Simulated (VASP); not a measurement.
Runs of VASP 6.6.1 on SrTe. It takes space group P4mm (No. 99, tetragonal). The conventional cell has a = 4.088 Å, b = 4.088 Å, c = 4.088 Å, α = 90.00°, β = 90.00°, γ = 90.00°. Sr (site symmetry 4mm) has 8 Te at 3.34 to 3.77 Å as nearest neighbours. Te (site symmetry 4mm) is surrounded by 8 Sr at 3.34 to 3.77 Å. The cell comes from a database or a generator and needn't be the stable form of this composition.

| cell | gap on the mesh (eV) | pressure (GPa) | largest force (eV/Å) |
| --- | --- | --- | --- |
| all Sr atoms moved +0.375 Å, as atom 1 along Cartesian [0 0 1] | 0.56 | -0.6 | 0.36 |
| all Sr atoms moved -0.500 Å, as atom 1 along Cartesian [0 0 1] | 0.67 | 0.3 | 0.52 |
| all Sr atoms moved +0.125 Å, as atom 1 along Cartesian [0 0 1] | 0.40 | (a) | 0.10 |
| all Sr atoms moved +0.438 Å, as atom 1 along Cartesian [0 0 1] | 0.61 | -0.2 | (b) |

Alike in all rows: task single point; level PBEsol; potentials or basis VASP PAW PBE potentials, release 64 (Sr_sv, Te); no spin polarisation; k mesh 8 × 8 × 8; cutoff (eV) 520; smearing gaussian 0.03 eV.

Task: Fill in the values left out.

Result: (a) -1.6; (b) 0.44.

Caveats: the PAW data sets were made with another functional, which shifts forces and pressure a little; spin-orbit coupling is left out, which moves the levels of the heavy elements.

A k mesh can miss the band edges, and the runs leave out spin-orbit coupling on Sr, Te.

Timing: 4 timed runs behind this (PBEsol single point; inputs of 2 atoms) took 51 to 76 s of wall time each, on one MPI rank of Intel Xeon Platinum 8488C (Sapphire Rapids). Launch command: `mpirun -np 1 vasp_std > vasp.out`. The hosts were shared with other jobs.
